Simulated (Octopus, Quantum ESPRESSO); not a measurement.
This is a calculation of MnSe for Octopus 16.4. The cell is a database's computed one, not the measured one.

inp

```
CalculationMode = gs
UnitsOutput = eV_Angstrom
PeriodicDimensions = 3
ExperimentalFeatures = yes
PseudopotentialSet = pseudodojo_pbesol
%LatticeParameters
 1*angstrom | 1*angstrom | 1*angstrom
%
%LatticeVectors
 0 | 2.7342916492 | 2.7342916492
 2.7342916492 | 0 | 2.7342916492
 2.7342916492 | 2.7342916492 | 0
%
%ReducedCoordinates
 "Se" | 0.5 | 0.5 | 0.5
 "Mn" | 0 | 0 | 0
%
%Spacing
 0.12473782*angstrom | 0.12473782*angstrom | 0.12473782*angstrom
%
DerivativesOrder = 8
%KPointsGrid
 8 | 8 | 8
%
KPointsUseSymmetries = yes
XCFunctional = gga_x_pbe_sol + gga_c_pbe_sol
SpinComponents = polarized
KPointsUseTimeReversal = no
GuessMagnetDensity = user_defined
%AtomsMagnetDirection
 0.0
 4.0
%
SmearingFunction = fermi_dirac
Smearing = 0.05*eV
ExtraStates = 11
Eigensolver = chebyshev_filter
ConvRelDens = 3e-7
MaximumIter = 120
```

Potentials or basis: pseudodojo_pbesol (PseudoDojo 0.4, PBEsol).

Command:

```bash
$ OMP_NUM_THREADS=1 octopus > out.log
```

Q: Translate it to Quantum ESPRESSO 7.5. Potentials or basis there: GBRV 1.5 PBEsol, cutoff 612 eV.

A: As run (cutoffs and basis follow the program's own potentials, and thresholds, step limits or extra output files can differ):

File pw.in:

```
&CONTROL
  calculation = 'scf'
  prefix = 'pwscf'
  outdir = './tmp'
  pseudo_dir = './pseudo'
  tprnfor = .true.
  tstress = .true.
  disk_io = 'low'
/
&SYSTEM
  ibrav = 0
  nat = 2
  ntyp = 2
  ecutwfc = 45
  ecutrho = 360
  nbnd = 20
  occupations = 'smearing'
  smearing = 'fd'
  degauss = 0.00367493
  nspin = 2
  starting_magnetization(1) = 0
  starting_magnetization(2) = 0.2667
/
&ELECTRONS
  conv_thr = 4d-10
  electron_maxstep = 120
  mixing_beta = 0.3
/
ATOMIC_SPECIES
Se    78.9710 se_pbesol_v1.uspp.F.UPF
Mn    54.9380 mn_pbesol_v1.5.uspp.F.UPF
CELL_PARAMETERS angstrom
   0.0000000000    2.7342916492    2.7342916492
   2.7342916492    0.0000000000    2.7342916492
   2.7342916492    2.7342916492    0.0000000000
ATOMIC_POSITIONS crystal
Se     0.5000000000    0.5000000000    0.5000000000
Mn     0.0000000000    0.0000000000    0.0000000000
K_POINTS automatic
8 8 8 0 0 0
```

pp_density.in

```
&INPUTPP
  prefix = 'pwscf'
  outdir = './tmp'
  filplot = 'density.dat'
  plot_num = 0
/
&PLOT
  nfile = 1
  filepp(1) = 'density.dat'
  iflag = 3
  output_format = 6
  fileout = 'density.cube'
/
```

Contents of pp_potential.in:

```
&INPUTPP
  prefix = 'pwscf'
  outdir = './tmp'
  filplot = 'potential.dat'
  plot_num = 11
/
&PLOT
  nfile = 1
  filepp(1) = 'potential.dat'
  iflag = 3
  output_format = 6
  fileout = 'potential.cube'
/
```

File pp_spin.in:

```
&INPUTPP
  prefix = 'pwscf'
  outdir = './tmp'
  filplot = 'spin.dat'
  plot_num = 6
/
&PLOT
  nfile = 1
  filepp(1) = 'spin.dat'
  iflag = 3
  output_format = 6
  fileout = 'spin.cube'
/
```

Potentials or basis: GBRV 1.5 PBEsol.

Launch:

```sh
$ OMP_NUM_THREADS=1 mpirun -n 2 pw.x -nk 2 -in pw.in > pw.out
$ OMP_NUM_THREADS=1 mpirun -n 1 pp.x -in pp_density.in > pp_density.out
$ OMP_NUM_THREADS=1 mpirun -n 1 pp.x -in pp_potential.in > pp_potential.out
$ OMP_NUM_THREADS=1 mpirun -n 1 pp.x -in pp_spin.in > pp_spin.out
```

Both were run:

|  | Octopus | Quantum ESPRESSO |
| --- | --- | --- |
| Net moment | 4.72 μB per cell | 4.70 μB per cell |

The potentials hold 31 and 21 valence electrons a cell.

The magnetic state is the one that the start led to; the real crystal's order can differ.

Wall-clock times with 2 atoms in the input: PBEsol single point in Quantum ESPRESSO, 21 s on 2 MPI ranks of Arm Neoverse V2. The hosts were shared, so the times are rough.
